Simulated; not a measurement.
**TiAl3: a fit and a missing row**

TiAl3, I4/mmm, a = 3.845 Å, c = 8.623 Å. The program: PBE, PAW, 420 eV, Γ-centred 16×16×16 mesh on 4 atoms, Gaussian smearing 0.10 eV; no spin polarisation. Shape and atoms are relaxed at each volume; pressure is positive in compression.

```tsv
V (Å³/atom)	P (GPa)
14.982	7.40
15.460	3.41
15.938	-0.01
16.416	-2.95
16.894	?
```

Problem. Take V0 = 15.938 Å³/atom, count pressures from its P0 = -0.01 GPa, fit the third-order Birch–Murnaghan form to the other rows, and predict the missing pressure.

Solution. With the Eulerian strain f = ½[(V0/V)^(2/3) − 1] and y = (P − P0)/[3f(1 + 2f)^(5/2)], the form is the line y = B0 + 1.5 B0 (B0′ − 4) f. Rows (f, y): 0.02105, 105.8; 0.01025, 105.7; -0.00975, 105.6. Means f = 0.007183, y = 105.70; Σ(Δf)² = 0.0004884, ΣΔfΔy = 0.003080; the slope is their ratio. y = 105.7 + 6.306 f GPa, so B0 = 105.7 GPa and B0′ = 4 + 2 × (6.306)/(3 × 105.7) = 4.04. At V = 16.894, f = -0.01905, y = 105.58 and P = -5.49 GPa. The run gave -5.47 GPa, so the fit is 0.02 GPa too low, a small miss on the scale of the series. The form still works here, 33 % of the fitted range beyond its end.

Wall times with 4 atoms in the input, where recorded: PBE fixed-volume relaxation (4 runs), 40 to 82 s each; PBE cell relaxation, 82 s. They ran on one thread of Arm Neoverse V2. The times give a sense of scale, and aren't a controlled comparison. The hosts were shared, so the times are rough. The program was a development build.
